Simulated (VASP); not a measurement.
Set up this calculation in VASP 6.6.1, as the native input.

| Property | Result |
| --- | --- |
| Task | single point |
| Functional | PBE |
| Potentials or basis | VASP PAW PBE potentials, release 64 (Hg, S) |
| Cutoff | 520 eV |
| k mesh | 8 × 8 × 8 |
| Occupations | gaussian, width 0.026 eV |
| Spin | no spin polarisation |
| Further INCAR settings | ALGO = Normal; EDIFF = 1e-06; NBANDS = 16 |

The structure of HgS lies in POSCAR:

```
HgS
1.0
    0.0000000000      2.9258500000      2.9258500000
    2.9258500000      0.0000000000      2.9258500000
    2.9258500000      2.9258500000      0.0000000000
Hg S
1 1
Direct
    0.0000000000      0.0000000000      0.0000000000
    0.7500000000      0.7500000000      0.7500000000
```

Measurements of this composition are mostly on another form, of space group No. 152.

One way to write it, as run:

INCAR

```
SYSTEM = HgS
  ALGO = Normal
  EDIFF = 1E-6
  ENCUT = 520
  GGA = PE
  ISIF = 2
  ISMEAR = 0
  LASPH = .True.
  LCHARG = .False.
  LREAL = .False.
  LWAVE = .False.
  NBANDS = 16
  NELM = 60
  PREC = Accurate
  SIGMA = 0.026000000000000002
```

KPOINTS

```
k-points
0
Gamma
  8 8 8
  0 0 0
```

Potentials or basis: VASP PAW PBE potentials, release 64 (Hg, S).

Command:

```sh
$ cat potpaw_PBE.64/Hg/POTCAR potpaw_PBE.64/S/POTCAR > POTCAR
$ mpirun -np 1 vasp_std > vasp.out
```

Results of the run:

```yaml
Pressure: 4.6 GPa
Band_gap_on_the_k_mesh: none (metal or under the smearing width)
```

Wall time 37 s on 1 thread of AMD EPYC 7571, on a shared host, peak memory 0.15 GiB.
